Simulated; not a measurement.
**Calculated with an electronic-structure code: Cu3SbS4, settings compared**

Launch command:

```bash
dft run input.yaml --threads 1 --pin off --max-ram 2560MiB --backend cpu --events-out ev --progress --plain --runs-dir out
```

Input:

```yaml
crystal:
  lattice:
    - [-2.69992217, 2.69992217, 5.39037901]
    - [2.69992217, -2.69992217, 5.39037901]
    - [2.69992217, 2.69992217, -5.39037901]
  atoms:
    - { symbol: S, position: [0.61685, 0.61685, 0.49154] }
    - { symbol: S, position: [0.38315, 0.87469, 0.0] }
    - { symbol: S, position: [0.12531, 0.12531, 0.50846] }
    - { symbol: S, position: [0.87469, 0.38315, 0.0] }
    - { symbol: Sb, position: [0.0, 0.0, 0.0] }
    - { symbol: Cu, position: [0.25, 0.75, 0.5] }
    - { symbol: Cu, position: [0.75, 0.25, 0.5] }
    - { symbol: Cu, position: [0.5, 0.5, 0.0] }
kpoints:
  mp_grid: { grid: [5, 5, 5], shift: [0, 0, 0] }
magnetization:
  spin_polarized: true
scf:
  occupations: { method: tetrahedron }
hamiltonian:
  pseudopotentials: { kind: paw }
  xc: r2scan
basis:
  ecutwfc: 500
output:
  forces: true
  stress: true
  eigenvalues: true
```

Origin of the cell: a database entry, scaled a little.

Output of this run (shortened):

```
Warning: output.forces, output.stress, relax.cell or npt_langevin: where a Kohn–Sham band that disperses or a degenerate level is filled in part under the method tetrahedron, the forces or th […]
band count auto-derived: 59 (N_el = 96.0; filled up to band 48; 58 by the electrons, moments and atoms)
Pseudopotentials: kind: paw
Pseudopotential: S, paw, valence charge 6, recommended cutoff 500 eV (meta_gga), S.paw
Pseudopotential: Sb, paw, valence charge 15, recommended cutoff 500 eV (meta_gga), Sb.paw
Pseudopotential: Cu, paw, valence charge 19, recommended cutoff 500 eV (meta_gga), Cu.paw
Functional definition: r2SCAN
  exchange = r2scan_x(k0 = k0, k1 = k1, a1 = a1)
  correlation = r2scan_c
Crystal: 8 atoms, lattice volume = 157.174 Å³
Basis set: ecut = 500 eV, 3931 PW (Γ), exchange–correlation on 200×200×200 points (64 copies of the dense FFT grid, shifted against one another)
[… 13 lines left out …]
Initial density: superposition of atomic densities (chi_scale 0.1, normalization cell, long waves kept (reshape's long-wave potential 0.01 eV rms))
Functional: x = r2scan, c = r2scan; τ floored in thin density (d = 2e-4 eV/Å³)
SCF iter   1: F=—  HF=-30018.926718 eV  Δρ=1.88e-2  dr2=3.46e0  dr2_τ=1.11e-2  dr2_m=0.00e0  M=0.000 μB ∫|m|=0.000 μB  defer=9
SCF iter   2: F=—  HF=-30018.610399 eV  Δρ=1.36e-2  dr2=1.47e0  dr2_τ=1.90e-3  dr2_m=0.00e0  M=0.000 μB ∫|m|=0.000 μB  defer=122
SCF iter   3: F=—  HF=-30016.830308 eV  Δρ=2.49e-2  dr2=3.07e-1  dr2_τ=1.29e-2  dr2_m=6.03e-1  M=2.244 μB ∫|m|=2.254 μB  defer=122
SCF iter   4: F=—  HF=-30018.367465 eV  Δρ=2.56e-2  dr2=6.28e-1  dr2_τ=9.72e-3  dr2_m=5.08e-1  M=0.001 μB ∫|m|=0.346 μB  defer=56
SCF iter   5: F=—  HF=-30018.494556 eV  Δρ=2.16e-2  dr2=5.19e-1  dr2_τ=1.73e-3  dr2_m=1.68e-1  M=0.001 μB ∫|m|=0.219 μB  defer=170
[… 4 lines left out …]
SCF iter  10: F=—  HF=-30018.519611 eV  Δρ=1.46e-4  dr2=1.78e-4  dr2_τ=9.00e-7  dr2_m=0.00e0  M=0.000 μB ∫|m|=0.000 μB  defer=122
SCF iter  11: F=—  HF=-30018.519702 eV  Δρ=7.70e-5  dr2=4.19e-5  dr2_τ=1.23e-7  dr2_m=0.00e0  M=0.000 μB ∫|m|=0.000 μB  defer=122
SCF iter  12: F=—  HF=-30018.519693 eV  Δρ=4.47e-5  dr2=8.06e-6  dr2_τ=1.67e-8  dr2_m=0.00e0  M=0.000 μB ∫|m|=0.000 μB  defer=122
SCF iter  13: F=—  HF=-30018.519692 eV  Δρ=1.12e-5  dr2=5.34e-7  dr2_τ=2.02e-9  dr2_m=0.00e0  M=0.000 μB ∫|m|=0.000 μB  defer=122
SCF iter  14: F=-30018.519692 eV  HF=-30018.519692 eV  Δρ=1.93e-6  dr2=2.38e-8  dr2_τ=1.29e-10  dr2_m=0.00e0  M=0.000 μB ∫|m|=0.000 μB
SCF 1 converged in 14 iterations: F = -30018.519692 eV  dr2 = 2.38e-8
this state was not tested for a lower state beside it, because cold or Methfessel-Paxton smearing, or corrected tetrahedra, fill the levels in a way that the test cannot read (fill_not_monotonic; see scf.lower_state_search)
SCF converged after 14 iterations
Magnetization: 0.0000 μB (48.0000 up, 48.0000 down)
Absolute magnetization: 0.0000 μB (∫|ρ↑−ρ↓|)
Spin contamination: 0.0000 ħ² per cell (⟨S²⟩ above its minimum at these occupations)
Per-site moments (μB) at R_I (Å): [(0.0, 0.954091), (0.0, 0.954091), (0.0, 0.954091), (0.0, 0.954091), (0.0, 0.984905), (0.0, 0.954091), (0.0, 0.954091), (0.0, 0.963361)]
Free energy (F): -30018.519692 eV
Harris-Foulkes:  -30018.519692 eV  (|F-HF|=2.82e-9)
Internal energy: -30018.519692 eV  (E = F + TS)
E sigma→0 (E₀):  -30018.519692 eV
Fermi energy:    8.566693 eV
--- Per-component energies (eV) ---
  E_band       = -1768.732681
  E_kinetic    = 1531.427135
  E_local      = -19134.263703  (includes V_loc(G=0)·N_el)
  E_nonlocal   = 1691.092475
  E_hartree    = 8492.349404
  E_xc         = -740.758666
  E_vxc        = -847.016531  (∫ρ·V_xc dr)
  E_paw        = -12098.781518  (= ΣΔE_a)
  E_vpaw       = -2045.150540  (= ΣTr[D̂ρ^β])
  E_aug_tail   = 0.000453  (compensation charges beyond the density's cutoff)
  E_vtau       = 50.469436  (kinetic-family band-sum trace: ∫τ·v_τ [+ j·A + Jᵃ·Aᵃ] dr)
  E_ewald      = -9758.748920
  E_core_change = -0.836354  (= ΣΔE_core)
  E_smearing   = -0.000000  (= −TS)
[… 6 lines left out …]
  atom   4  S      0.334166    -0.334166     0.310741
  atom   5  Sb     0.000000    -0.000000     0.000000
  atom   6  Cu     0.000000     0.000000    -0.000000
  atom   7  Cu     0.000000     0.000000     0.000000
  atom   8  Cu     0.000000    -0.000000     0.000000
  max |Σ_I F_I| component: 2.43e-16 eV/Å
--- Stress (GPa, compression-positive) ---
       -0.528557      -0.000000      -0.000000
       -0.000000      -0.528557       0.000000
       -0.000000       0.000000      -0.431035
  P = ⅓ Tr σ = -0.4960 GPa (-4.960 kbar)
```

The same input was run again with these changes:

1. `scf.eigensolver.kind` default → davidson
2. `hamiltonian.hubbard` default → { sites: [{ species: Cu, l: d, u_eff: 2.0 }], double_counting: fll }
3. `basis.ecutwfc` 500 → "200 eV"; `scf.occupations.method` tetrahedron → gaussian; `scf.occupations.width` default → 0.3
4. `total_charge` default → 10; `scf.max_iter` default → 75

```
 run        end  SCF iterations  P (GPa)  max force component (eV/Å)  moment (μB)  ΔE(σ→0) (meV/atom)
base  converged              14    -0.50                       0.334         0.00                   0
   1  converged              14    -0.50                       0.334         0.00                0.00
   2  converged              14    -0.36                       0.185         0.00                   –
   3  converged              14    -1.08                       0.049         0.00             7067.03
   4  converged              43        –                       1.180         0.00                   –
```

Energies are compared only where functional, datasets, charge and starting cell are the same.

Not properties of the system: run 3 (too coarse or loose: `basis.ecutwfc` = "200 eV", `scf.occupations.width` = 0.3), run 4 (a charge that the system can't hold).

Caveats of the base run: forces and stress under tetrahedra may miss the slope of the energy; no spin-orbit coupling, though heavy elements are present; spin is on but no moment was typed.

Run 3: no moments, though an odd count or open d shells may carry them; the cutoff lies below the datasets' advice; the k mesh is coarse if the cell is a metal; wide smearing.
Run 4: charged cell with a uniform background, whose pressure depends on convention; no moments, though an odd count or open d shells may carry them; the k mesh is coarse if the cell is a metal.

The base run took 56 s on 1 thread of Arm Neoverse V2, on a shared host, peak memory 1.1 GiB, from the program's own first density.
